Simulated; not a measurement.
## How far is PAW off for LiHg?

```yaml
crystal:
  lattice:
    - [3.28700, 0.00000, 0.00000]
    - [0.00000, 3.28700, 0.00000]
    - [0.00000, 0.00000, 3.28700]
  atoms:
    - { symbol: Li, position: [0.00000, 0.00000, 0.00000] }
    - { symbol: Hg, position: [0.50000, 0.50000, 0.50000] }
```

Atom numbers follow the list: Li1, Hg2.

The cell comes from COD entry 9008816, which wasn't checked; take it as a given geometry.

No spin–orbit coupling, which matters for the heavy atoms here.

All numbers are computed: DFT, PBEsol, PAW with the program's default frozen-core files, scalar-relativistic; DFT, PBEsol, all-electron LAPW, scalar-relativistic.

For PAW: a Γ-centred 12×12×12 k mesh, Fermi–Dirac smearing of 0.05 eV, cutoff 420 eV, no spin polarisation; the PAW files were made with PBE, and the program remakes their frozen cores for this functional. LAPW targets a basis error of 1 meV/atom. The runs share mesh, smearing and spin set-up. Plane-wave (PAW) pressures include the program's estimate of the Pulay term.

Stress and pressure are positive in compression.

Levels count from the Fermi level.

PAW results:

```csv
quantity,PAW
pressure (GPa),-1.01
highest filled level at R (eV),-6.264
lowest empty level at R (eV),1.064
highest filled level at Γ (eV),-6.734
lowest empty level at Γ (eV),5.133
highest filled level at M (eV),-1.095
lowest empty level at M (eV),5.370
```

Question: What does all-electron LAPW give for the same quantities?

Answer: 
| quantity | LAPW |
| --- | --- |
| pressure (GPa) | -1.02 |
| highest filled level at R (eV) | -6.264 |
| lowest empty level at R (eV) | 1.064 |
| highest filled level at Γ (eV) | -6.734 |
| lowest empty level at Γ (eV) | 5.133 |
| highest filled level at M (eV) | -1.095 |
| lowest empty level at M (eV) | 5.368 |

Timing: of two timed runs behind this (inputs of 2 atoms), the shorter took 5.5 s of wall time and the longer 11 s, on one thread of Arm Neoverse V1 (where recorded). Some hosts were shared, and the program was a development build.
